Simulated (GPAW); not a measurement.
Crystal: YSb.

```xyz
2
Lattice="0.0000 3.0950 3.0950 3.0950 0.0000 3.0950 3.0950 3.0950 0.0000" Properties=species:S:1:pos:R:3 pbc="T T T"
Sb    0.0000    0.0000    0.0000
Y     3.0950    3.0950    3.0950
```

Base run:

| Quantity | Value |
| --- | --- |
| Program | GPAW 26.7.0 |
| Functional | LDA |
| Potentials or basis | JTH PAW 2.0, LDA |
| Cutoff | 600 eV |
| Basis | pw |
| k mesh | 6 × 6 × 6 |
| Occupations | fermi-dirac, width 0.05 eV |
| Spin | no spin polarisation |

Its results: pressure -3.9 GPa.

Problem. The run is repeated on the same cell with these changes: potentials or basis from JTH PAW 2.0, LDA to the program's PAW data sets (release 1.2.1) made for this functional; cutoff from 600 eV to 450 eV. What comes out?

Solution. Pressure -5.0 GPa.

Caveats: the program truncates these outside data sets (some runs); the cutoff is short for stress and forces, so pressures can be off by a GPa or more (some runs).

Not every run made on this cell is shown here.

Wall time of the runs with 2 atoms in the input: LDA single point, 12 s on one thread of Intel Xeon Platinum 8259CL (Skylake/Cascade Lake); LDA band structure, 69 s on one thread of Arm Neoverse V1. Each time covers all that its run computed. The hosts were shared with other jobs.
